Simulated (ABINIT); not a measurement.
# InRh (Pm-3m) in ABINIT: further runs, part 2 of 2

ABINIT 10.8.3 (patched build). The steps go on from the part before.

## 4. Equation of state, r2SCAN

Input file run.abi:

```
# Datasets: one volume each
ndtset 7
getwfk -1
scalecart1 3*0.9795861087
scalecart2 3*0.9864848297
scalecart3 3*0.9932883884
scalecart4 3*1.0000000000
scalecart5 3*1.0066227096
scalecart6 3*1.0131594038
scalecart7 3*1.0196128224

# Pseudopotentials
pp_dirpath "./"
pseudos "In.GGA_PBE-JTH.xml, Rh.GGA_PBE-JTH.xml"

# Structure
acell 3*1.0
rprim
     6.0395646943     0.0000000000     0.0000000000
     0.0000000000     6.0395646943     0.0000000000
     0.0000000000     0.0000000000     6.0395646943
ntypat 2
znucl 49 45
natom 2
typat 1 2
xred
     0.5000000000     0.5000000000     0.5000000000
     0.0000000000     0.0000000000     0.0000000000

# Plane-wave basis
ecut 26.0
pawecutdg 48.0

# k points
kptopt 1
ngkpt 8 8 8
nshiftk 1
shiftk 0.0 0.0 0.0

# Exchange and correlation
ixc -497498
usekden 1
pawxcdev 0

# Bands and occupations
nband 19
occopt 3
tsmear 0.05 eV

# SCF cycle
nstep 100
tolvrs 1.0e-7

# Output
iomode 3
prtwf 1
prtden 0
prteig 0
prtebands 0
enunit 2
```

Potentials or basis: JTH PAW PBE v2.0.

Started as:

```
$ abinit run.abi > log 2>&1
```

run.abo:

```text
.Version 10.8.3 of ABINIT
 DATASET    1 : space group Pm -3 m (#221); Bravais cP (primitive cubic)
================================================================================
 Values of the parameters that define the memory need for DATASET  1.
     intxc =       0    ionmov =       0      iscf =      17    lmnmax =      18
     lnmax =       6     mgfft =      30  mpssoang =       3    mqgrid =    3001
     natom =       2  nloc_mem =       2    nspden =       1   nspinor =       1
    nsppol =       1      nsym =      48    n1xccc =       1    ntypat =       2
    occopt =       3   xclevel =       2
       mpw =        1332          nfft =       27000          nkpt =          35
 PAW method is used; the additional fine FFT grid is defined by:
   mgfftf=        40    nfftf =     64000
================================================================================
================================================================================
[... 71 lines left out ...]
 DATASET    7 : space group Pm -3 m (#221); Bravais cP (primitive cubic)
================================================================================
 Values of the parameters that define the memory need for DATASET  7.
     intxc =       0    ionmov =       0      iscf =      17    lmnmax =      18
     lnmax =       6     mgfft =      30  mpssoang =       3    mqgrid =    3001
     natom =       2  nloc_mem =       2    nspden =       1   nspinor =       1
    nsppol =       1      nsym =      48    n1xccc =       1    ntypat =       2
    occopt =       3   xclevel =       2
       mpw =        1498          nfft =       27000          nkpt =          35
 PAW method is used; the additional fine FFT grid is defined by:
   mgfftf=        40    nfftf =     64000
================================================================================
================================================================================

--------------------------------------------------------------------------------
------------- Echo of variables that govern the present computation ------------
--------------------------------------------------------------------------------
 -outvars: echo values of preprocessed input variables --------
            acell      1.0000000000E+00  1.0000000000E+00  1.0000000000E+00 Bohr
              amu      1.14820000E+02  1.02905500E+02
             ecut      2.60000000E+01 Hartree
           enunit           2
           getwfk          -1
              ixc     -497498
[... 151 lines left out ...]
   1.42998056E+03                                ecore*ucvol(ha*bohr**3)
--------------------------------------------------------------------------------

================================================================================

--- !BeginCycle
iteration_state: {dtset: 1, }
solver: {iscf: 17, nstep: 100, nline: 4, wfoptalg: 10, }
tolerances: {tolvrs: 1.00E-07, }
...
[... 1342 lines left out ...]
-Cartesian components of stress tensor (GPa)         [Pressure= -7.7942E+00 GPa]
- sigma(1 1)=  7.79419177E+00  sigma(3 2)=  0.00000000E+00
- sigma(2 2)=  7.79419177E+00  sigma(3 1)=  0.00000000E+00
- sigma(3 3)=  7.79419177E+00  sigma(2 1)=  0.00000000E+00

== END DATASET(S) ==============================================================
================================================================================

 -outvars: echo values of variables after computation  --------
            acell      1.0000000000E+00  1.0000000000E+00  1.0000000000E+00 Bohr
           etotal1    -1.3458820622E+02
           etotal2    -1.3459000185E+02
           etotal3    -1.3459111906E+02
           etotal4    -1.3459163905E+02
           etotal5    -1.3459162495E+02
           etotal6    -1.3459113197E+02
           etotal7    -1.3459021510E+02
            fcart1    -0.0000000000E+00 -0.0000000000E+00 -0.0000000000E+00
                      -0.0000000000E+00 -0.0000000000E+00 -0.0000000000E+00
            fcart2    -0.0000000000E+00 -0.0000000000E+00 -0.0000000000E+00
                      -0.0000000000E+00 -0.0000000000E+00 -0.0000000000E+00
            fcart3    -0.0000000000E+00 -0.0000000000E+00 -0.0000000000E+00
                      -0.0000000000E+00 -0.0000000000E+00 -0.0000000000E+00
            fcart4    -0.0000000000E+00 -0.0000000000E+00 -0.0000000000E+00
                      -0.0000000000E+00 -0.0000000000E+00 -0.0000000000E+00
            fcart5    -0.0000000000E+00 -0.0000000000E+00 -0.0000000000E+00
                      -0.0000000000E+00 -0.0000000000E+00 -0.0000000000E+00
[... 38 lines left out ...]
                       0.0000000000E+00  0.0000000000E+00  0.0000000000E+00
           xangst1     1.5653786006E+00  1.5653786006E+00  1.5653786006E+00
                       0.0000000000E+00  0.0000000000E+00  0.0000000000E+00
           xangst2     1.5764027568E+00  1.5764027568E+00  1.5764027568E+00
                       0.0000000000E+00  0.0000000000E+00  0.0000000000E+00
           xangst3     1.5872748436E+00  1.5872748436E+00  1.5872748436E+00
                       0.0000000000E+00  0.0000000000E+00  0.0000000000E+00
           xangst4     1.5979999989E+00  1.5979999989E+00  1.5979999989E+00
                       0.0000000000E+00  0.0000000000E+00  0.0000000000E+00
           xangst5     1.6085830888E+00  1.6085830888E+00  1.6085830888E+00
                       0.0000000000E+00  0.0000000000E+00  0.0000000000E+00
           xangst6     1.6190287262E+00  1.6190287262E+00  1.6190287262E+00
                       0.0000000000E+00  0.0000000000E+00  0.0000000000E+00
           xangst7     1.6293412891E+00  1.6293412891E+00  1.6293412891E+00
                       0.0000000000E+00  0.0000000000E+00  0.0000000000E+00
             xred      5.0000000000E-01  5.0000000000E-01  5.0000000000E-01
                       0.0000000000E+00  0.0000000000E+00  0.0000000000E+00
 Calculation completed.
```

What came out:

```
Equilibrium volume                      : 16.47 Å³/atom
Bulk modulus                            : 171 GPa
Pressure derivative of the bulk modulus : 4.8
```

Energy against volume, from the lowest point:
```csv
volume (Å³/atom),energy (meV/atom)
15.343,46.71
15.670,22.28
15.996,7.07
16.323,0.00
16.649,0.19
16.976,6.90
17.302,19.37
```

Caveat: pressures at fixed basis lie under the slope of the energies; the PAW data sets were made with another functional, which shifts forces and pressure a little.

## 5. Equation of state, PBE

Input file run.abi:

```
# Datasets: one volume each
ndtset 7
getwfk -1
scalecart1 3*0.9795861087
scalecart2 3*0.9864848297
scalecart3 3*0.9932883884
scalecart4 3*1.0000000000
scalecart5 3*1.0066227096
scalecart6 3*1.0131594038
scalecart7 3*1.0196128224

# Pseudopotentials
pp_dirpath "./"
pseudos "In.GGA_PBE-JTH_sp.xml, Rh.GGA_PBE-JTH.xml"

# Structure
acell 6.0395646943 6.0395646943 6.0395646943
rprim
     1.0000000000     0.0000000000     0.0000000000
     0.0000000000     1.0000000000     0.0000000000
     0.0000000000     0.0000000000     1.0000000000
ntypat 2
znucl 49 45
natom 2
typat 1 2
xred
     0.5000000000     0.5000000000     0.5000000000
     0.0000000000     0.0000000000     0.0000000000

# Plane-wave basis
ecut 22.0
pawecutdg 44.0
pawxcdev 0

# k points
kptopt 1
ngkpt 8 8 8
nshiftk 1
shiftk 0.0 0.0 0.0

# Exchange and correlation
ixc 11

# Bands and occupations
nband 14
occopt 3
tsmear 0.05 eV

# SCF cycle
nstep 100
tolvrs 1.0e-9

# Output
iomode 3
prtwf 1
prtden 0
prteig 0
prtebands 0
enunit 1
```

Potentials or basis: JTH PAW PBE v2.0 sp.

Started as:

```
$ abinit run.abi > log 2>&1
```

Results (log left out):

```
Equilibrium volume                      : 17.09 Å³/atom
Bulk modulus                            : 155 GPa
Pressure derivative of the bulk modulus : 5.0
```

Energy against volume, from the lowest point:
| volume (Å³/atom) | energy (meV/atom) |
| --- | --- |
| 15.343 | 106.29 |
| 15.670 | 67.18 |
| 15.996 | 38.08 |
| 16.323 | 17.72 |
| 16.649 | 5.34 |
| 16.976 | 0.00 |
| 17.302 | 0.90 |

Caveat: pressures at fixed basis lie under the slope of the energies; this set keeps more shells in the core, which shifts pressures and gaps. PBE usually gives volumes a little too large and moduli too small.

## 6. Summary

```tsv
level	potentials or basis	cutoff (eV)	fine-grid cutoff	V0 of scaled cells (Å³/atom)	B0 (GPa)
LDA	JTH PAW LDA v2.0	599	1197.3 eV	15.79	185
PBEsol	JTH PAW PBE v2.0	599	1197.3 eV	16.23	174
r2SCAN	JTH PAW PBE v2.0	707	1306.15 eV	16.47	171
PBE	JTH PAW PBE v2.0 sp	599	1197.3 eV	17.09	155
```

Alike in all rows: task equation of state; no spin polarisation; cell as given; k mesh 8 × 8 × 8; smearing fermi-dirac 0.05 eV.

Caveats: pressures at fixed basis lie under the slope of the energies; the PAW data sets were made with another functional, which shifts forces and pressure a little (some runs); this set keeps more shells in the core, which shifts pressures and gaps (some runs).

Total energies depend on the potentials used, so only differences within one code and one set of settings carry meaning.
